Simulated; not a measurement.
# Field gradients at the nuclei of KLuS2

```yaml
crystal:
  lattice:
    - [1.97450, 1.13998, 7.29033]
    - [-1.97450, 1.13998, 7.29033]
    - [0.00000, -2.27996, 7.29033]
  atoms:
    - { symbol: K, position: [0.00000, 0.00000, 0.00000] }
    - { symbol: Lu, position: [0.50000, 0.50000, 0.50000] }
    - { symbol: S, position: [0.23369, 0.23369, 0.23369] }
    - { symbol: S, position: [0.76631, 0.76631, 0.76631] }
```

Atoms are numbered in the order listed.

The cell is a measured one (Crystallography Open Database entry 2105802); the temperature and pressure of the measurement aren't taken into account, and nothing was relaxed.

Theory: DFT, PBE, PAW with the program's default frozen-core files, scalar-relativistic.

For PAW: a Γ-centred 7×7×7 k mesh, Fermi–Dirac smearing of 0.01 eV, cutoff 420 eV, no spin polarisation.

No spin–orbit coupling: at heavy atoms the gradients can be off by tens of per cent for that reason.

Vzz is the principal value of largest size of the traceless field-gradient tensor, in 10²¹ V/m², and η = (Vxx − Vyy)/Vzz with |Vzz| ≥ |Vyy| ≥ |Vxx|.

Task: Give the field gradient at each independent site.

Result: 
```json
{"site": "K1", "site symmetry": "-3m", "Vzz (η), PAW": "-2.09 (η = 0.00)"}
{"site": "Lu2", "site symmetry": "-3m", "Vzz (η), PAW": "3.66 (η = 0.00)"}
{"site": "S3", "site symmetry": "3m", "Vzz (η), PAW": "-0.25 (η = 0.00)"}
```

Task: Taking Q(K-39) = 0.0585 b, what quadrupole coupling constant follows at K1 from PAW?

Result: Cq = eQVzz/h = 24.180 MHz × 0.0585 × (-2.09) = -2.96 MHz.

The run behind this (4 atoms in its input) took 36 s on one thread of Arm Neoverse V2, with a peak memory of 0.5 GiB. Launch command: `dft run input.yaml --threads 1 --pin off --max-ram 4096MiB --backend cpu --events-out ev --progress --plain --runs-dir out`. The host was shared, so the time is rough. The program was a development build.
